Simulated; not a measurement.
Method: DFT PBE, scalar-relativistic, plane waves, PAW, and for the lanthanide a 4f-in-core norm-conserving potential. All cells share a 690 eV cutoff and Γ-centred k meshes spaced at most about 0.3 Å⁻¹ (about 0.25 or finer for metals, 2π included). No spin polarisation.

All energies are static (0 K, no zero-point motion).

Two forms of Ho2C were relaxed alike.

1.

```cif
data_structure
_symmetry_space_group_name_H-M 'P4_2/mnm'
_symmetry_Int_Tables_number 136
_cell_length_a 5.9822
_cell_length_b 5.9822
_cell_length_c 3.5621
_cell_angle_alpha 90.000
_cell_angle_beta 90.000
_cell_angle_gamma 90.000
_cell_volume 127.48
loop_
_atom_site_label
_atom_site_type_symbol
_atom_site_symmetry_multiplicity
_atom_site_Wyckoff_symbol
_atom_site_fract_x
_atom_site_fract_y
_atom_site_fract_z
_atom_site_occupancy
Ho1 Ho 4 f 0.79798 0.20202 0.50000 1
C1 C 2 a 0.50000 0.50000 0.50000 1
```

2.

```cif
data_structure
_symmetry_space_group_name_H-M 'P-6m2'
_symmetry_Int_Tables_number 187
_cell_length_a 3.4955
_cell_length_b 3.4955
_cell_length_c 6.2617
_cell_angle_alpha 90.000
_cell_angle_beta 90.000
_cell_angle_gamma 120.000
_cell_volume 66.26
loop_
_atom_site_label
_atom_site_type_symbol
_atom_site_symmetry_multiplicity
_atom_site_Wyckoff_symbol
_atom_site_fract_x
_atom_site_fract_y
_atom_site_fract_z
_atom_site_occupancy
Ho1 Ho 2 h 0.33333 0.66667 0.77361 1
C1 C 1 a 0.00000 0.00000 0.00000 1
```

Question: Which would you expect to be lower, and how large is the difference?

Answer: Cell 1 is lower, by 240 meV/atom. Cell 1 has the anti-rutile type, space group P4_2/mnm (No. 136), 21.2 Å³/atom and no gap on its mesh; cell 2 has space group P-6m2 (No. 187), 22.1 Å³/atom and no gap. Counting C atoms around Ho (those within 1.25 times the shortest such distance or 1.15 times the sum of covalent radii, 1.27 where that leaves under three), cell 1 and cell 2 both have Ho 3. The denser one is the lower, and pressure would at first widen the difference. Both come from invented guesses. The lowest form computed isn't among them: it has the anti-cadmium chloride type, space group R-3m (No. 166), 22.3 Å³/atom, is reached from a Materials Project cell and lies 102 meV/atom below the best shown.

Cells relaxed within their symmetry can be saddle points. Some candidate types were left out of the draw beforehand, so a known form may be missing.

The lanthanide is trivalent by construction, without f bands, f moments or other valences.
